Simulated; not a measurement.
**CdSe with arsenic replacing Se: what each run costs**

CdSe with arsenic replacing Se, cell charge -1. Cell: 32 atoms, space group P3m1, a = 8.600 Å, b = 8.600 Å, c = 14.040 Å, α = 90.00°, β = 90.00°, γ = 120.00°.

All runs are DFT with the program on 4 threads of Arm Neoverse V1 (aarch64; 8 cores open to the job, memory cap 8.0 GiB, no GPU), a shared host.

(1) Rank the runs by wall time, shortest first.
A. relaxation of the ions, PBE, 420 eV, 3×3×2 k-points, smearing 0.01 eV
B. single point, PBE, 420 eV, 3×3×2 k-points, smearing 0.01 eV
C. single point at relaxed positions, r2SCAN, 500 eV, 3×3×2 k-points, smearing 0.01 eV

## Answers

(1) B (2.2 min, 5.4 GiB), C (3.1 min, 5.5 GiB), A (6.6 min, 5.6 GiB).
